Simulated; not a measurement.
# Run times of several calculations on ZnS with Ca replacing Zn

ZnS with Ca replacing Zn, neutral cell. Cell: 32 atoms, space group P3m1, a = 7.645 Å, b = 7.645 Å, c = 12.520 Å, α = 90.00°, β = 90.00°, γ = 120.00°.

All runs are DFT with the program on 1 thread of Arm Neoverse V1 (aarch64; 8 cores open to the job, memory cap 3.0 GiB, no GPU), a shared host.

Q: Rank the runs by wall time, shortest first.
A. single point, PBE, 420 eV, 3×3×2 k-points, smearing 0.01 eV
B. single point at relaxed positions, r2SCAN, 500 eV, 3×3×2 k-points, smearing 0.01 eV
C. relaxation of the ions, PBE, 420 eV, 3×3×2 k-points, smearing 0.01 eV

A: A (2.2 min, 1.2 GiB), B (4.6 min, 2.3 GiB), C (6.5 min, 1.4 GiB).
